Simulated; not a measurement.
In2Au: the effect of functional

In2Au:

```
Au In
1.0
     0.00000    3.20706    3.20706
     3.20706    0.00000    3.20706
     3.20706    3.20706    0.00000
Au In
1 2
Direct
  0.00000 0.00000 0.00000
  0.75000 0.75000 0.75000
  0.25000 0.25000 0.25000
```

The cell isn't the ideal one: volume scaled by 0.96.

Alike in all runs:

* Program: an electronic-structure code
* Task: single point
* Potentials or basis: built-in PAW
* k mesh: 7 × 7 × 7
* Occupations: fermi-dirac, width 0.05 eV
* Spin: no spin polarisation

Task: One run gave: pressure 4.8 GPa. Which functional did it use?
A. r2SCAN
B. PBEsol
C. LDA

Result: B.

```tsv
functional	cutoff	pressure (GPa)
LDA	420 eV (not typed: the program's choice for these potentials)	2.2
PBEsol	420 eV (not typed: the program's choice for these potentials)	4.8
r2SCAN	500 eV (not typed: the program's choice for these potentials)	6.2
```

Caveats: the PAW data sets come from PBE, with cores solved anew for the run's functional, which leaves a small shift of forces and pressure.

Runs at the PBE level aren't shown here.

Timing: 3 timed runs behind this (inputs of 3 atoms) took 0.86 to 2.2 s of wall time each, on 1 to 2 threads of Intel Xeon Platinum 8488C (Sapphire Rapids) or Intel Xeon at 2.3 GHz. The hosts were shared, so the times are rough. The program was a development build.
